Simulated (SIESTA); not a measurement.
A run of SIESTA 5.4.2 is set up as follows.

The input CaTiF6.fdf:

```
SystemName                      CaTiF6
SystemLabel                     CaTiF6
NumberOfSpecies                 3
NumberOfAtoms                   8
%block ChemicalSpeciesLabel
  1  20 Ca
  2  22 Ti
  3   9 F
%endblock ChemicalSpeciesLabel
%include structure.fdf

%block kgrid.MonkhorstPack
    6   0   0  0.0
    0   6   0  0.0
    0   0   6  0.0
%endblock kgrid.MonkhorstPack
XC.Functional                   GGA
XC.Authors                      PBE
PAO.BasisSize                   DZP
PAO.EnergyShift                 0.003 Ry
Mesh.Cutoff                     800 Ry
OccupationFunction              FD
ElectronicTemperature           0.05 eV
MaxSCFIterations                120
SCF.MustConverge                false
SCF.Mixer.Method                Pulay
SCF.Mixer.Weight                0.25
SCF.Mixer.History               8
SCF.DM.Tolerance                5.0e-05
SCF.H.Tolerance                 1.0e-03 eV
WriteForces                     true
Charge.Mulliken                 end
%block PAO.Basis
  Ca 5
  n=3 0 2
    3.547 0.000
  n=4 0 2
    9.500 0.000
  n=3 1 2
    4.081 0.000
  n=4 1 1
    9.500
  n=3 2 1
    7.000
  Ti 5
  n=3 0 2
    3.144 0.000
  n=4 0 2
    8.756 0.000
  n=3 1 2
    3.568 0.000
  n=4 1 1
    8.756
  n=3 2 2
    6.267 0.000
%endblock PAO.Basis
```

The input structure.fdf:

```
LatticeConstant                 1.0 Ang
%block LatticeVectors
     2.8854994400     1.6659438800     4.7120000000
    -2.8854994400     1.6659438800     4.7120000000
     0.0000000000    -3.3318877500     4.7120000000
%endblock LatticeVectors
AtomicCoordinatesFormat         Fractional
%block AtomicCoordinatesAndAtomicSpecies
     0.6052684800     0.5669059600     0.4892389800  1  Ca
     0.9959893500     0.0741685600     0.9260867300  2  Ti
     0.2007634400     0.6826540900     0.2057328700  3  F
     0.1487143900     0.2585291800     0.8380427600  3  F
     0.7898063500     0.1738104900     0.2175553500  3  F
     0.8350274100     0.3132174700     0.7158643600  3  F
     0.1862624600     0.6828931000     0.8347162000  3  F
     0.7381681300     0.7478211600     0.2727627400  3  F
%endblock AtomicCoordinatesAndAtomicSpecies
```

Potentials or basis: PseudoDojo 0.4 standard (PBE files), DZP (energy shift 0.003 Ry; two zetas on semicore shells; d shell added on Ca).

Run with:

```bash
$ siesta < CaTiF6.fdf > CaTiF6.out 2>&1
```

Q: What does it give for the pressure?

A: 53.4 GPa.

Q: What does it give for the band gap on the k mesh?

A: 2.49 eV, indirect (least direct gap 2.49 eV).

Q: Predict the largest force.

A: 47.060 eV/Å.

Forces on the atoms (eV/Å):
```
Ca    0.461 -41.641 -20.919
Ti   15.635 -17.362 -10.889
F    -0.417   0.201   2.189
F     1.144  12.520  16.550
F    -3.098  -3.936   2.071
F    -5.762   4.294  -4.409
F    -1.953   1.951  -0.248
F    -6.009  43.971  15.655
```

Caveat: the pressure on the cell as given is tens of GPa; the basis of atomic orbitals isn't converged, which shifts pressures, moduli and gaps; forces of over 1 eV/Å show positions far from the minimum, so gaps and moduli don't describe the material at rest. A k mesh can miss the band edges.

Cost: the PBE single point behind this (8 atoms in its input) took 78 s on one thread of Intel Xeon 6975P-C (Granite Rapids). The host was shared with other jobs, which can slow a run.
